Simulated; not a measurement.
Level of theory: DFT PBE, scalar-relativistic, plane waves, PAW. Settings: cutoff 420 eV, Γ-centred meshes spaced at most about 0.3 Å⁻¹, and about 0.25 Å⁻¹ or finer for metals (2π included), Gaussian smearing. No spin polarisation.

Temperature and zero-point effects are left out.

Two relaxed structures of TeRh:

A.

```
CELL_PARAMETERS angstrom
3.35283 0.00000 0.00000
0.00000 3.35283 0.00000
0.00000 0.00000 3.35283
ATOMIC_POSITIONS crystal
Te 0.00000 0.00000 0.00000
Rh 0.50000 0.50000 0.50000
```

B.

```
CELL_PARAMETERS angstrom
4.06210 0.00000 0.00000
-2.03105 3.51788 0.00000
0.00000 0.00000 5.69614
ATOMIC_POSITIONS crystal
Te 0.33333 0.66667 0.25000
Te 0.66667 0.33333 0.75000
Rh 0.00000 0.00000 0.00000
Rh 0.00000 0.00000 0.50000
```

Task: Which form is favoured at zero pressure, and by what margin per atom?

Result: B is lower, by 0.32 eV/atom. A has the caesium chloride type, space group Pm-3m (No. 221), 18.8 Å³/atom and no gap on its mesh; B has the nickel arsenide type, space group P6_3/mmc (No. 194), 20.3 Å³/atom and no gap. Counting Te atoms around Rh (those within 1.25 times the shortest such distance or 1.15 times the sum of covalent radii), A has Rh 8 and B has Rh 6. The lower one is the more open, so pressure narrows the difference. In A, Te is surrounded by 8 Rh at 2.90 Å and 6 Te at 3.35 Å; Rh has 8 Te at 2.90 Å and 6 Rh at 3.35 Å. In B, Te has 6 Rh at 2.74 Å; Rh is surrounded by 6 Te at 2.74 Å and 2 Rh at 2.85 Å. Origin: A, invented; B, reached from a cell as deposited in COD.

Spin–orbit coupling, which can matter for Te, is left out. Cells relaxed within their symmetry can be saddle points.
